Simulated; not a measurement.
CaH4Cl2O2 — field gradients at the nuclei

The cell is a Materials Project structure (computed, not necessarily an observed phase).

```
Ca H Cl O
1.0
     5.89855    0.00000    0.00000
     0.00000    7.60072    0.00000
     0.00000    0.00000   12.12594
Ca H Cl O
4 16 8 8
Direct
  0.00000 0.78241 0.75000
  0.50000 0.71759 0.25000
  0.00000 0.21760 0.25000
  0.50000 0.28241 0.75000
  0.40129 0.71530 0.60328
  0.09871 0.78470 0.10328
  0.90129 0.78470 0.39672
  0.59871 0.71530 0.89672
  0.59871 0.28470 0.39672
  0.90129 0.21530 0.89672
  0.09871 0.21530 0.60328
  0.40129 0.28470 0.10328
  0.25472 0.85096 0.53551
  0.24528 0.64904 0.03551
  0.75472 0.64904 0.46449
  0.74528 0.85096 0.96449
  0.74528 0.14905 0.46449
  0.75472 0.35096 0.96449
  0.24528 0.35096 0.53551
  0.25472 0.14905 0.03551
  0.71896 0.55108 0.63514
  0.78104 0.94892 0.13514
  0.21896 0.94892 0.36486
  0.28104 0.55108 0.86486
  0.28104 0.44892 0.36486
  0.21896 0.05108 0.86486
  0.78104 0.05108 0.63514
  0.71896 0.44892 0.13514
  0.26198 0.78655 0.60552
  0.23802 0.71345 0.10552
  0.76198 0.71345 0.39448
  0.73802 0.78655 0.89448
  0.73802 0.21345 0.39448
  0.76198 0.28655 0.89448
  0.23802 0.28655 0.60552
  0.26198 0.21345 0.10552
```

Atom numbers follow the list; atoms alike are taken as one site, whose name carries the number of the first.

Computed with an electronic-structure code: DFT, PBE, plane waves and PAW, scalar-relativistic, 420 eV cutoff, Γ-centred 4×3×2 k-points, Fermi–Dirac smearing 0.02 eV.

Conventions: |V_zz| ≥ |V_yy| ≥ |V_xx|, η = (V_xx − V_yy)/V_zz, C_Q = eQV_zz/h.

Ca-43: I = 7/2, Q = -40.80 mb; H-2: I = 1, Q = 2.858 mb; 37Cl: I = 3/2, Q = -63.93 mb; ¹⁷O: I = 5/2, Q = -25.58 mb. Q values from Pyykkö, Mol. Phys. 116, 1328 (2018).

Question: Which values are expected at the nuclei?

Answer: 

```csv
site,atoms (order as listed),first shell,"V_xx, V_yy, V_zz (10²¹ V/m²)",η,C_Q (MHz)
Ca,"1, 2, 3, 4","2 O at 2.34 Å, 4 Cl at 2.79 Å","1.22, 1.97, -3.19",0.24,3.14
H5,"5, 6, 7, 8, 9, 10, …",1 O at 0.98 Å; also 1 Cl at 2.28 Å,"-1.55, -2.05, 3.60",0.14,0.249
H13,"13, 14, 15, 16, 17, 18, …",1 O at 0.98 Å; also 1 Cl at 2.21 Å,"-1.59, -2.09, 3.68",0.13,0.254
Cl,"21, 22, 23, 24, 25, 26, …",2 Ca at 2.79 Å; also 2 H at 2.21–2.28 Å,"1.21, 2.09, -3.30",0.26,5.10
O,"29, 30, 31, 32, 33, 34, …","2 H at 0.98 Å, angle 107°; also 1 Ca at 2.34 Å","2.01, 12.84, -14.86",0.73,9.19
```

At H5 and H13 V_zz points along its bond to O (within 2°) in each case. At O V_zz stands upright on the plane of its two bonds (within 1°).

The lattice is static: at room temperature water may turn and average the couplings of its hydrogen.

Hardware: 1 thread of Arm Neoverse N1 (aarch64; 8 cores open to the job, memory cap 2.5 GiB, no GPU), a shared host with a load of 0.3 a core. Wall time 2.2 min, CPU time 2.2 min, peak memory 1 GiB.
